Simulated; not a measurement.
# Structures of B₃Ru₂: which is lowest?

Plane-wave DFT with scalar-relativistic PAW potentials, cutoff 420 eV, Γ-centred meshes chosen by cell and gap, Gaussian smearing with energies taken to zero width. Every cell was relaxed (cell and atoms) in a run of its own, within the symmetry of its start. Functional: PBE.

Relaxed structures (starts from databases or built by putting these elements on another compound's sites):
A. P6_3/mmc, 10 atoms in the computed cell, a = 2.919 Å, c = 12.816 Å; sites (symmetry × multiplicity) B -6m2 × 2 + 3m. × 4, Ru 3m. × 4; start: database
B. P-3m1, 5 atoms in the computed cell, a = 2.949 Å, c = 6.363 Å; sites (symmetry × multiplicity) B -3m. × 1 + 3m. × 2, Ru 3m. × 2; start: built
C. R-3m, 5 atoms in the computed cell, a = 3.244 Å, c = 15.271 Å; sites (symmetry × multiplicity) B -3m × 3 + 3m × 6, Ru 3m × 6; start: built

Rank them by energy. Could pressure change the order?

| structure | group | E − E(lowest) (meV/atom) | V (Å³/atom) | gap on mesh (eV) |
| --- | --- | --- | --- | --- |
| A | P6_3/mmc | 0.0 | 9.46 | 0.00 |
| B | P-3m1 | 219 | 9.59 | 0.00 |
| C | R-3m | 322 | 9.28 | 0.00 |

A is lowest, 219 meV/atom under B. The two lowest differ in volume by under 3 %, too little for a first-order estimate of what pressure does to that pair (other pairs aren't weighed here); with rigid cells even 3 % in favour of the higher one would need about 124 GPa. Other structures may lie lower than all of these, and vibrations aren't counted.

Run times: 3 timed runs behind this (PBE cell relaxation; inputs of 5 to 10 atoms) needed 34 to 60 s of wall time each, on one thread of various Arm Neoverse and Intel Xeon processors. Launch command: `dft run input.yaml --threads 1 --pin off --max-ram 2560MiB --backend cpu --events-out ev --progress --plain --runs-dir out`. The hosts were shared with other jobs. The program was a development build.
